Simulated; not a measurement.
GaP: the effect of functional

The system is GaP.

```xyz
4
Lattice="1.9300 1.1143 6.3876 -1.9300 1.1143 6.3876 0.0000 -2.2285 6.3876" Properties=species:S:1:pos:R:3 pbc="T T T"
Ga    0.0000    0.0000   10.8199
Ga    0.0000    0.0000    8.3430
P     0.0000    0.0000   18.0632
P     0.0000    0.0000    1.0997
```

Measurements of this composition are mostly on another form, of space group No. 216.

The cell isn't the ideal one: volume scaled by 0.98.

Alike in all runs:

```yaml
Program: an electronic-structure code
Task: single point
Potentials_or_basis: all-electron LAPW, scalar-relativistic
Basis_error_allowed: 0.002 eV/atom
k_mesh: 8 × 8 × 8
Occupations: fermi-dirac, width 0.05 eV
Spin: no spin polarisation
```

```csv
functional,cutoff,gap on the mesh (eV),pressure (GPa),largest force (eV/Å)
LDA,290 eV (chosen from the basis error),0.72,-3.4,0.18
PBEsol,289 eV (chosen from the basis error),0.73,-1.4,0.16
r2SCAN,289 eV (chosen from the basis error),?,?,?
```

**Question.** What does the run with functional r2SCAN give?

**Answer.** gap on the mesh 1.07 eV; pressure -0.8 GPa; largest force 0.11 eV/Å.

A k mesh can miss the band edges.

Runs at the PBE level aren't shown here.

Wall time of the runs with 4 atoms in the input: LDA single point, 22 s; PBEsol single point, 22 s; r2SCAN single point, 25 s. They ran on 2 threads of Arm Neoverse V2. The times give a sense of scale, and aren't a controlled comparison. The hosts were shared, so the times are rough. The program was a development build.
